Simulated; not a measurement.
Crystal: GaP.

```
Ga P
1.0
     3.84172    0.00000    0.00000
    -1.92086    3.32703    0.00000
     0.00000    0.00000    6.33293
Ga P
2 2
Direct
  0.33333 0.66667 0.00005
  0.66667 0.33333 0.50005
  0.33333 0.66667 0.37395
  0.66667 0.33333 0.87395
```

Measurements of this composition are mostly on another form, of space group No. 216.

Base run:

| Quantity | Value |
| --- | --- |
| Program | unnamed code |
| Functional | PBE |
| Potentials or basis | built-in PAW |
| Cutoff | 420 eV (not typed: the program's choice for these potentials) |
| k mesh | 8 × 8 × 4 |
| Occupations | gaussian, width 0.013 eV |
| Spin | no spin polarisation |

Its results: band gap on the k mesh 1.37 eV, direct.

**Question.** The run is repeated on the same cell with these changes: functional from PBE to PBEsol; occupations from gaussian, width 0.013 eV to fixed. What comes out?

**Answer.** Band gap on the k mesh 1.27 eV, direct.

A k mesh can miss the band edges.

Of two timed runs behind this (inputs of 4 atoms), the shorter needed 3.5 s of wall time and the longer 2.4 min, on 2 threads of Intel Xeon at 2.7 GHz. Of these: PBE single point, 3.5 s. The hosts were shared with other jobs. The program was a development build.
